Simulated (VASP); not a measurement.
A run of VASP 6.6.1 is set up as follows.

Contents of INCAR:

```
  ALGO = Fast
  EDIFF = 1E-7
  ENCUT = 520
  GGA = PE
  ISIF = 2
  ISMEAR = 0
  LASPH = True
  LCHARG = False
  LREAL = False
  LWAVE = False
  NBANDS = 34
  NELM = 100
  PREC = Accurate
  SIGMA = 0.1
```

KPOINTS

```
k-points
0
Gamma
  8 8 8
```

File POSCAR:

```
SrPb3
1.0
    4.8389624535      0.0000000000      0.0000000000
    0.0000000000      4.8389624535      0.0000000000
    0.0000000000      0.0000000000      4.8389624535
Sr Pb
1 3
Direct
    0.0000000000      0.0000000000      0.0000000000
    0.0000000000      0.5000000000      0.5000000000
    0.5000000000      0.0000000000      0.5000000000
    0.5000000000      0.5000000000      0.0000000000
```

Potentials or basis: VASP PAW PBE potentials, release 64 (Sr_sv, Pb_d).

Command:

```bash
$ cat potpaw_PBE.64/Sr_sv/POTCAR potpaw_PBE.64/Pb_d/POTCAR > POTCAR
$ mpirun -np 1 vasp_std > vasp.out
```

Q: Estimate the band gap on the k mesh.

A: None (metal or under the smearing width).

Q: What does it give for the pressure?

A: 6.0 GPa.

Spin-orbit coupling is left out, which matters for the levels of Pb.

Timing: the PBE single point behind this (4 atoms in its input) took 4.7 min (wall time) on one MPI rank of Intel Xeon Platinum 8488C (Sapphire Rapids). The host was shared with other jobs, which can slow a run.
